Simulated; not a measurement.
**TiSe2 under changes of volume**

One of the cells (21.671 Å³/atom); the others are scaled copies at fixed shape and fractional positions:

```
Se Ti
1.0
     3.53600    0.00000    0.00000
    -1.76800    3.06227    0.00000
     0.00000    0.00000    6.00400
Se Ti
2 1
Direct
  0.66667 0.33333 0.74480
  0.33333 0.66667 0.25520
  0.00000 0.00000 0.00000
```

| Property | Result |
| --- | --- |
| Program | unnamed code |
| Functional | PBE |
| Potentials or basis | built-in PAW |
| Cutoff | 420 eV (not typed: the program's choice for these potentials) |
| k mesh | 9 × 9 × 5 |
| Occupations | fermi-dirac, width 0.05 eV |
| Spin | no spin polarisation |

| volume (Å³/atom) | energy over the lowest point (meV/atom) | pressure (GPa) | largest force (eV/Å) |
| --- | --- | --- | --- |
| 20.371 | 36.42 | 7.4 | 0.744 |
| 20.804 | 19.33 | 5.2 | 0.503 |
| 21.237 | 7.93 | 3.3 | 0.280 |
| 21.671 | 1.65 | 1.5 | 0.072 |
| 22.104 | 0.00 | -0.2 | 0.122 |
| 22.538 | 2.52 | -1.6 | 0.302 |
| 22.971 | ? | ? | ? |

Task: What does the run at 22.971 Å³/atom give?

Result: Energy over the lowest point 8.81 meV/atom; pressure -3.0 GPa; largest force 0.470 eV/Å.

Worked out: A Birch-Murnaghan fit of order 3 (a polynomial in V^(-2/3)) to the other rows has its minimum at 22.05 Å³/atom with B0 = V·E''(V) = 79 GPa and B' = 4.3 at fixed shape and positions, which overstates the stiffness. It gives 8.79 meV/atom at 22.971 Å³/atom, against the run's 8.81, and -dE/dV = -3.0 GPa, against -3.0.

Energies are extrapolated to zero smearing.

Caveats: this functional lacks dispersion, which binds the layers, so the pressure and a relaxed spacing across them are unreliable.

Run times: 7 timed runs behind this (PBE single point; inputs of 3 atoms) took 2.6 to 4.1 s of wall time each (median 2.9 s), on one thread of Intel Xeon at 2.3 GHz. Launch command: `dft run input.yaml --threads 1 --pin off --max-ram 3584MiB --backend cpu --events-out ev --progress --plain --runs-dir out`. The hosts were shared, and the program was a development build.
